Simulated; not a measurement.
## Calculated O-17 NMR of the central transition for Ca₄MgB₄H₆C₂O₁₈

Cell: a Materials Project structure (computed, not necessarily an observed phase).

Space group C2/m (No. 12); a = 17.9275, b = 8.7109, c = 4.5244 Å, β = 101.98°.

```
site  Wyckoff  site symmetry       x       y       z
  Ca       8j              1  0.6559  0.2693  0.1585
  Mg       2a            2/m  0.0000  0.0000  0.0000
  B6       4h              2  0.5000  0.2758  0.5000
  B8       4i              m  0.0968  0.0000  0.6186
 H10       8j              1  0.5064  0.1131  0.2055
 H14       4i              m  0.2134  0.0000  0.6991
   C       4i              m  0.3050  0.0000  0.2487
 O18       4i              m  0.1011  0.0000  0.3106
 O20       8j              1  0.5558  0.3640  0.7202
 O24       8j              1  0.5442  0.1789  0.3261
 O28       8j              1  0.7154  0.1306  0.6491
 O32       4i              m  0.1751  0.0000  0.8241
 O34       4i              m  0.3434  0.0000  0.0353
```

One atom of each set is listed; the run and its k-mesh use a cell of 35 atoms with edges of 9.97, 9.97, 4.52 Å.

All values are calculated (DFT, r2SCAN, plane waves and PAW, scalar-relativistic, 500 eV cutoff, Γ-centred 3×3×5 k-points, Fermi–Dirac smearing 0.02 eV), not measured.

O-17 has I = 5/2 and Q = -25.58 mb (Pyykkö 2018); at 14.1 T its Larmor frequency is ν₀ = 81.4 MHz. Only the quadrupole interaction is simulated: positions count from each site's isotropic chemical shift, and shift anisotropy, dipolar and J coupling are left out, though they dominate static lines narrower than about 10 kHz.

Simulated pattern of one O site (static powder, Gaussian broadening 2 kHz):

```
offset (kHz)  height
      -37.86       0
      -35.33      11
      -32.79      29
      -30.26      31
      -27.73      32
      -25.19      34
      -22.66      36
      -20.13      38
      -17.59      41
      -15.06      44
      -12.53      48
       -9.99      54
       -7.46      61
       -4.93      75
       -2.39      99
        0.14     100
        2.67      99
        5.21      53
        7.74      34
       10.27      31
       12.81      28
       15.34      25
       17.87       9
       20.41       0
```

Task: Which |C_Q| and η does the pattern imply?

Result: The pattern spans 52.4 kHz before broadening and its centre of gravity is at -7.01 kHz, which fixes P_Q; the places of the horns and steps fix η. That gives P_Q = 9.76 MHz, |C_Q| = 8.69 MHz and η = 0.88, the values that the calculation gives site O24 (1 H at 0.97 Å, 1 B at 1.49 Å, angle 104°; also 1 Ca at 2.42 Å, 1 Mg at 3.18 Å). The other sites have |C_Q| = 3.72, 4.92, 7.81, 7.79, 7.27 MHz. The sign of C_Q can't be read from the pattern.

At this cell the principal stresses reach 6 GPa in size with r2SCAN, which can matter for small gradients. The largest force is 0.8 eV/Å, so the atoms aren't at the calculated equilibrium and relaxing them would move these values.

Time and hardware: the run behind this (35 atoms in its input) took 2.5 min (wall time) on one thread of Arm Neoverse V2. Launch command: `dft run input.yaml --threads 1 --pin off --max-ram 2560MiB --backend cpu --events-out ev --progress --plain --runs-dir out`. The host was shared, so the time is rough. The program was a development build.
